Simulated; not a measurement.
The cell is COD entry 2107157, as deposited and not checked against the literature; nothing was relaxed.

LiCu₂P₂: DFT, PBE, all-electron LAPW, scalar-relativistic.

```yaml
crystal:
  lattice:
    - [-1.9435, 1.9435, 4.775]
    - [1.9435, -1.9435, 4.775]
    - [1.9435, 1.9435, -4.775]
  atoms:
    - { symbol: Li, position: [0.0, 0.0, 0.0] }
    - { symbol: Cu, position: [0.75, 0.25, 0.5] }
    - { symbol: Cu, position: [0.25, 0.75, 0.5] }
    - { symbol: P, position: [0.388, 0.388, 0.0] }
    - { symbol: P, position: [0.612, 0.612, 0.0] }
kpoints:
  mp_grid: { grid: [8, 8, 10] }
  band_path:
    path:
      - [0.0, 0.0, 0.0]
      - [0.0, 0.0, 0.5]
      - [0.25, 0.25, 0.25]
      - [0.0, 0.5, 0.0]
      - [0.0, 0.0, 0.0]
      - [0.5, 0.5, -0.5]
      - [0.2914154464, 0.7085845536, -0.2914154464]
      - [-0.2914154464, 0.2914154464, 0.2914154464]
      - [0.0, 0.0, 0.0]
    npoints: 8
scf:
  occupations: { method: fermi_dirac, width: 0.05 }
hamiltonian:
  xc: pbe
  pseudopotentials: { kind: all_electron, lapw: { basis_error: 0.001 } }
output:
  forces: true
  stress: true
  eigenvalues: true
  populations: true
  dos: { projected: true, de: 0.2, e_range: [-14, 8] }
```

Output:

```
Warning: crystal.symmetry: narrowed to the stabiliser of the k-point mesh — unitary ops 16 → 4; excluded 12 operations that carry a point of the 8×8×10 mesh (shift [0, 0, 0]) off the mesh (the run samples exactly the mesh kpoints.mp_grid names, as under crystal.symmetry.detect: false, and its converged state has the mesh's symmetry, not the crystal's; ε∞, the Born charges and the force constants of a linear response (`dielectric:` by the response, `phonons.method: dfpt`) are averaged over those of the crystal's operations that the state keeps within a tolerance, where `mesh_tensors`, `unaveraged_element` or `gamma_mean_max_change_ev_ang2` stands beside them; a row that `dielectric.field_direction` solves alone is averaged likewise, with nothing beside; a Γ-centred mesh of equal divisions is mapped onto itself by every operation and keeps the whole group, as does a half-shifted one under kpoints.further_shifts: images)
Li: projections on atomic orbitals take those of the free atom 1s2 2s1, of charge +0.00 (hamiltonian.pseudopotentials.projection_atoms)
Cu: projections on atomic orbitals take those of the free atom 1s2 2s2 2p6 3s2 3p6 3d10 4s1, of charge +0.00 (hamiltonian.pseudopotentials.projection_atoms)
P: projections on atomic orbitals take those of the free atom 1s2 2s2 2p6 3s2 3p3, of charge +0.00 (hamiltonian.pseudopotentials.projection_atoms)
LAPW: plane waves up to 8.646 Å⁻¹, error target 1.0e-3 eV per atom; small_component_spin mean_spin; Li in spheres of 1.297 Å, 3 of its electrons in bands, Dirac shells []; P in spheres of 1.052 Å, 13 of its electrons in bands, Dirac shells []; Cu in spheres of 1.297 Å, 19 of its electrons in bands, Dirac shells []
Engine: dft
Pseudopotentials: kind: all_electron
Pseudopotential: Li, LAPW, valence charge 3, Koelling and Harmon's equation, gaussian nucleus
Pseudopotential: Cu, LAPW, valence charge 19, Koelling and Harmon's equation, gaussian nucleus
Pseudopotential: P, LAPW, valence charge 13, Koelling and Harmon's equation, gaussian nucleus
Functional definition: PBE
  parameter kappa = 0.804
  parameter beta = 0.06672455060314922
  exchange = pbe_x(kappa = kappa, mu = beta*pi^2/3)
  correlation = pbe_c(beta = beta)
Crystal: 5 atoms, lattice volume = 72.144 Å³
Basis set: ecut = 284.8192535041238 eV, 777 PW (Γ), FFT grids on a1+a3, a2+a3, a3, exchange–correlation at level 2
Bands: 41, of which v1, the nominal top of the filled ones, is band 34 counted from 1 (33 counted from 0)
Symmetry: 4 space group operations
k-points: 186 of 640
Non-local potential: Li, projectors of the file, none
Non-local potential: Cu, projectors of the file, none
Non-local potential: P, projectors of the file, none
Initial density: superposition of atomic densities (chi_scale 0.1, normalization cell, long waves kept (reshape's long-wave potential 0.00 eV rms))
Initial wavefunctions: plane waves of lowest kinetic energy (no species holds an atomic orbital)
Functional: x = pbe(κ = 0.804, μ = 0.2195149727645171), c = pbe(β = 0.06672455060314922)
iter 1 solved again at ethr=8.59e-3 eV; its pass at ethr=1.00e-1 eV (dr2=5.75e0 eV) is discarded
SCF iter   1: F=—  HF=-108896.644753 eV  |F-HF|=—  |Δ(HF+E_count)|=         —  Δρ=6.47e-2  dr2=5.77e0  ethr=8.59e-3  ⟨swp⟩=2.0  Hψ=52412  notcnv=0
preconditioner: auto → Kerker (q_TF=auto, 2.695 Å⁻¹)  [metal: Δε(μ)=0.036 eV  Ē_g=7.904 eV  σ=0.050 eV  W_gap=0.18  n_scr=32 (ndim 8)  ℏωp=25.1 eV  f_vac=0.000  D(μ)=1.63/eV (n_scr^D=10)]
SCF iter   2: F=—  HF=-108906.250855 eV  |F-HF|=—  |Δ(HF+E_count)|=    9.61e0  Δρ=4.52e-2  dr2=2.96e0  ethr=8.59e-3  ⟨swp⟩=3.0  Hψ=25127  notcnv=0
SCF iter   3: F=—  HF=-108895.093064 eV  |F-HF|=—  |Δ(HF+E_count)|=    1.12e1  Δρ=2.41e-2  dr2=7.89e-1  ethr=4.42e-3  ⟨swp⟩=2.1  Hψ=21767  notcnv=0
SCF iter   4: F=—  HF=-108893.067321 eV  |F-HF|=—  |Δ(HF+E_count)|=    2.03e0  Δρ=1.45e-2  dr2=2.50e-1  ethr=1.18e-3  ⟨swp⟩=3.0  Hψ=25052  notcnv=0
iter 5 solved again at ethr=1.41e-5 eV; its pass at ethr=3.73e-4 eV (dr2=9.42e-3 eV) is discarded
SCF iter   5: F=—  HF=-108892.912131 eV  |F-HF|=—  |Δ(HF+E_count)|=         —  Δρ=2.24e-3  dr2=9.38e-3  ethr=1.41e-5  ⟨swp⟩=2.0  Hψ=37605  notcnv=0
the basis was enlarged: its passes take 383.4 KiB over the memory plan, 2 of 2 planned eigensolver slots
SCF iter   6: F=—  HF=-108892.909463 eV  |F-HF|=—  |Δ(HF+E_count)|=   2.67e-3  Δρ=9.21e-4  dr2=1.56e-3  ethr=1.40e-5  ⟨swp⟩=2.0  Hψ=20671  notcnv=0
SCF iter   7: F=—  HF=-108892.909439 eV  |F-HF|=—  |Δ(HF+E_count)|=   2.41e-5  Δρ=6.36e-4  dr2=8.33e-4  ethr=2.33e-6  ⟨swp⟩=2.0  Hψ=20680  notcnv=0
SCF iter   8: F=—  HF=-108892.909324 eV  |F-HF|=—  |Δ(HF+E_count)|=   1.15e-4  Δρ=4.50e-4  dr2=3.96e-4  ethr=1.24e-6  ⟨swp⟩=2.0  Hψ=20670  notcnv=0
SCF iter   9: F=—  HF=-108892.909133 eV  |F-HF|=—  |Δ(HF+E_count)|=   1.90e-4  Δρ=2.13e-4  dr2=8.71e-5  ethr=5.91e-7  ⟨swp⟩=2.0  Hψ=20670  notcnv=0
SCF iter  10: F=—  HF=-108892.909090 eV  |F-HF|=—  |Δ(HF+E_count)|=   4.37e-5  Δρ=6.19e-5  dr2=6.89e-6  ethr=1.30e-7  ⟨swp⟩=2.0  Hψ=20670  notcnv=0
SCF iter  11: F=—  HF=-108892.909086 eV  |F-HF|=—  |Δ(HF+E_count)|=   3.30e-6  Δρ=1.20e-5  dr2=2.16e-7  ethr=1.03e-8  ⟨swp⟩=2.0  Hψ=20670  notcnv=0
SCF iter  12: F=-108892.909086 eV  HF=-108892.909086 eV  |F-HF|=1.95e-8  |Δ(HF+E_count)|=   8.92e-9  Δρ=3.34e-6  dr2=1.47e-8  ethr=3.22e-10  ⟨swp⟩=2.1  Hψ=20685  notcnv=0
SCF 1 converged in 12 iterations: F = -108892.909086 eV  dr2 = 1.47e-8
NSCF: frozen V_eff on 65 k-points
SCF converged after 12 iterations
Free energy (F): -108892.909086 eV
Harris-Foulkes:  -108892.909086 eV  (|F-HF|=1.95e-8)
Internal energy: -108892.900826 eV  (E = F + TS)
E sigma→0 (E₀):  -108892.904956 eV
Entropy (-TS):   -0.008260 eV (-1.652 meV/atom)
Fermi energy:    10.844444 eV
--- Per-component energies (eV) ---
  E_band       = -2928.381595
  E_kinetic    = 110505.224453
  E_xc         = -4997.219881
  E_electrostatic = -214400.905398  (all electrons and nuclei)
  E_smearing   = -0.008260  (= −TS)
  E_closure    = 0.000000  (closes the sum)
  E_atoms      = -108871.098071  (free atoms, spherical and without spin; not in F)
  Σ components = -108892.909086   (vs F -108892.909086, Δ=0.00e0)
  Basis errors (estimates in eV, not in F): energy 3.1e-4 per atom: plane waves 2.6e-4 (1.5e-4 summed), levels above the bands 5.0e-57, relativity 1.2e-8, radial functions 5.4e-5, core shells 4.8e-11; eigenvalues (radial functions only) 3.0e-6; not estimated: angular momenta, meshes, grids; target (lapw.basis_error) 1.0e-3; muffin-tin radii Li 1.297 Å, P 1.052 Å, Cu 1.297 Å
--- Forces (eV/Å), atoms counted from 1 ---
  atom   1  Li     0.00000000     0.00000000     0.00000000
  atom   2  Cu     0.00215828    -0.00215828     0.00000000
  atom   3  Cu    -0.00215828     0.00215828     0.00000000
  atom   4  P      0.00631602     0.00631602    -0.25976557
  atom   5  P     -0.00631602    -0.00631602     0.25976557
  max |Σ_I F_I| component: 0.00e0 eV/Å
--- Stress (GPa, compression-positive) ---
        0.097859      -0.057431       0.024664
       -0.057431       0.097859       0.024664
        0.024664       0.024664       0.781484
  P = ⅓ Tr σ = 0.3257 GPa (3.257 kbar)
--- Band table (eV; the first three rows and the last of 186) ---
  k-point 0: bands = ["-158.0816", "-158.0795", "-108.6080", "-108.5940", "-108.5475", "-108.5470", "-108.5464", "-108.5459", "-102.4067", "-102.4035", "-59.7957", "-59.7948", "-59.7778", "-59.7738", "-59.7737", "-59.7729", "-36.1789", "-2.9011", "1.2733", "3.4267", "5.8345", "5.8354", "6.5492", "6.6320", "7.2028", "7.2030", "7.5178", "7.6627", "7.9027", "8.3634", "9.2446", "9.2455", "10.0332", "10.0341", "13.2979", "13.3346", "13.8212", "14.2092", "17.9703", "18.0599", "18.0604"]
  k-point 1: bands = ["-158.0816", "-158.0795", "-108.6080", "-108.5940", "-108.5476", "-108.5470", "-108.5464", "-108.5459", "-102.4065", "-102.4036", "-59.7950", "-59.7934", "-59.7777", "-59.7760", "-59.7739", "-59.7727", "-36.1789", "-2.8010", "1.2782", "3.5139", "5.7082", "5.8466", "6.6097", "6.6719", "7.0691", "7.2764", "7.4868", "7.6400", "7.8417", "8.0728", "8.9161", "9.1734", "9.6277", "9.9313", "13.7673", "13.8961", "14.4604", "14.9692", "16.6543", "17.6059", "17.8648"]
  k-point 2: bands = ["-158.0816", "-158.0795", "-108.6080", "-108.5940", "-108.5476", "-108.5470", "-108.5464", "-108.5459", "-102.4061", "-102.4040", "-59.7956", "-59.7875", "-59.7821", "-59.7771", "-59.7744", "-59.7722", "-36.1787", "-2.5237", "1.2850", "3.7439", "5.4426", "5.8640", "6.5118", "6.7411", "6.7500", "7.3914", "7.5652", "7.5673", "7.6999", "7.7450", "8.3056", "8.9029", "9.0847", "9.6677", "14.6906", "14.8245", "14.9838", "15.8427", "16.7009", "16.7520", "17.3305"]
  k-point 185: bands = ["-158.0816", "-158.0795", "-108.6080", "-108.5940", "-108.5476", "-108.5470", "-108.5464", "-108.5459", "-102.4067", "-102.4035", "-59.7957", "-59.7948", "-59.7778", "-59.7738", "-59.7737", "-59.7729", "-36.1789", "-2.1156", "-0.8574", "4.8493", "6.3140", "6.3148", "6.5566", "6.5849", "6.5855", "6.7587", "7.5385", "7.9054", "8.2434", "8.2435", "8.3633", "9.2501", "12.1973", "12.3930", "12.7930", "12.7939", "12.8847", "15.0685", "15.0698", "15.6159", "16.7733"]
--- Löwdin populations: 5 sites ---
  site symbol       q [e]
     0     Li      2.3704
     1     Cu     28.3845
     2     Cu     28.3845
     3      P     15.6703
     4      P     15.6703
  spilling = 0.005716 (of n_electrons = 91.000000)
```

populations.tsv:

```
# site	symbol	l	j	q
# orbitals = lowdin
# n_electrons = 91.000000
# spilling = 0.005716
# projection_atom_Li: 1s2 2s1
# projection_atom_Cu: 1s2 2s2 2p6 3s2 3p6 3d10 4s1
# projection_atom_P: 1s2 2s2 2p6 3s2 3p3
0	Li	0_1S	-	1.993666
0	Li	0_2S	-	0.376696
1	Cu	0_1S	-	1.999988
1	Cu	0_2S	-	1.999397
1	Cu	0_3S	-	1.984008
1	Cu	0_4S	-	0.677861
1	Cu	1_2P	-	5.999996
1	Cu	1_3P	-	5.998356
1	Cu	2_3D	-	9.724894
2	Cu	0_1S	-	1.999988
2	Cu	0_2S	-	1.999397
2	Cu	0_3S	-	1.984008
2	Cu	0_4S	-	0.677861
2	Cu	1_2P	-	5.999996
2	Cu	1_3P	-	5.998356
2	Cu	2_3D	-	9.724894
3	P	0_1S	-	1.999911
3	P	0_2S	-	1.993236
3	P	0_3S	-	1.595171
3	P	1_2P	-	5.998666
3	P	1_3P	-	4.083273
4	P	0_1S	-	1.999911
4	P	0_2S	-	1.993236
4	P	0_3S	-	1.595171
4	P	1_2P	-	5.998666
4	P	1_3P	-	4.083273
```

The run behind this (5 atoms in its input) took 85 s of wall time on 2 threads (processor not recorded). The program was a development build.
